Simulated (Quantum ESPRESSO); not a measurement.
HfW2, 3 atoms in the cell. The typed cell holds 3 atoms: a = 7.298 Å, b = 7.088 Å, c = 2.873 Å, α = 82.61°, β = 74.41°, γ = 22.98°. The cell comes from a database or a generator and needn't be the stable form of this composition.

```yaml
Program: Quantum ESPRESSO 7.5
Task: single point
Functional: PBE
Potentials_or_basis: SSSP 1.3 efficiency PBE
Cutoff: 816 eV
Density_cutoff: 5987 eV
k_mesh: 10 × 10 × 10
Occupations: fermi-dirac, width 0.05 eV
Spin: no spin polarisation
Mixing_beta: 0.5
Most_SCF_iterations: 120
SCF_threshold: 6e-10 Ry
```

Potentials or basis: SSSP 1.3 efficiency PBE.

Run with:

```console
$ OMP_NUM_THREADS=1 pw.x -in pw.in > pw.out
```

Hardware: 1 thread of Intel(R) Xeon(R) Platinum 8488C (Sapphire Rapids), on a shared host.

**Question.** How long does it take, and how much memory?

**Answer.** Run time: 18 min on 1 thread of Intel(R) Xeon(R) Platinum 8488C (Sapphire Rapids), with other jobs on the host, peak memory 1 GiB. Counts: scf iterations 12, k pools 1, bands 28, k points 504, g dense 55667.
